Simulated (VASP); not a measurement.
Write the native input for VASP 6.6.1 that does the following.

```
Task                   : single point
Functional             : PBEsol
Potentials or basis    : VASP PAW PBE potentials, release 64 (Na_pv, Bi_d)
Cutoff                 : 520 eV
k mesh                 : 12 × 12 × 10
Occupations            : gaussian, width 0.1 eV
Spin                   : no spin polarisation
Dipole correction      : no
Further INCAR settings : ALGO = Fast; EDIFF = 1e-06; NBANDS = 18
```

The structure of NaBi lies in POSCAR:

```
NaBi
1.0
    3.3637708974      0.0000000000      0.0000000000
    0.0000000000      3.3637708974      0.0000000000
    0.0000000000      0.0000000000      4.8981211641
Na Bi
1 1
Direct
    0.5000000000      0.5000000000      0.5000000000
    0.0000000000      0.0000000000      0.0000000000
```

The cell is a database's computed one.

These files were run (other wordings do the same):

INCAR

```
  ALGO = Fast
  EDIFF = 1E-6
  ENCUT = 520
  GGA = PS
  ISIF = 2
  ISMEAR = 0
  LASPH = T
  LCHARG = F
  LREAL = F
  LWAVE = F
  NBANDS = 18
  NELM = 100
  PREC = Accurate
  SIGMA = 0.1
```

KPOINTS

```
k-points
0
Gamma
  12 12 10
```

Potentials or basis: VASP PAW PBE potentials, release 64 (Na_pv, Bi_d).

Command:

```bash
$ cat potpaw_PBE.64/Na_pv/POTCAR potpaw_PBE.64/Bi_d/POTCAR > POTCAR
$ mpirun -np 1 vasp_std > vasp.out
```

It gave:

```
Pressure               : 0.0 GPa
Band gap on the k mesh : none (metal or under the smearing width)
```

Caveat: the PAW data sets were made with another functional, which shifts forces and pressure a little; spin-orbit coupling is left out, which moves the levels of the heavy elements.

It took 2.8 min on 1 thread of AMD EPYC 7R13 Processor (Zen 3), on a shared host, peak memory 0.25 GiB.
